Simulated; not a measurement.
Crystal: SnAs.

```
Sn As
1.0
     0.00000    2.84050    2.84050
     2.84050    0.00000    2.84050
     2.84050    2.84050    0.00000
Sn As
1 1
Direct
  0.00000 0.00000 0.00000
  0.50000 0.50000 0.50000
```

Base run:

* Program: an electronic-structure code
* Functional: LDA
* Potentials or basis: built-in PAW
* Cutoff: 420 eV (not typed: the program's choice for these potentials)
* k mesh: 8 × 8 × 8
* Occupations: fermi-dirac, width 0.05 eV
* Spin: no spin polarisation

Its results: band gap on the k mesh none (metal or under the smearing width); pressure -0.4 GPa.

**Question.** The run is repeated on the same cell with these changes: functional from LDA to r2SCAN; cutoff from 420 eV (not typed: the program's choice for these potentials) to 500 eV (not typed: the program's choice for these potentials). What comes out?

**Answer.** Band gap on the k mesh none (metal or under the smearing width); pressure 2.9 GPa.

Caveats: spin-orbit coupling is left out, which moves the levels of the heavy elements; the PAW data sets come from PBE, with cores solved anew for the run's functional, which leaves a small shift of forces and pressure.

Wall times with 2 atoms in the input: LDA band structure, 2.8 s; r2SCAN band structure, 3.8 s. They ran on 2 threads of AMD EPYC 7R13 (Zen 3). The times give a sense of scale, and aren't a controlled comparison. The hosts were shared, so the times are rough. The program was a development build.
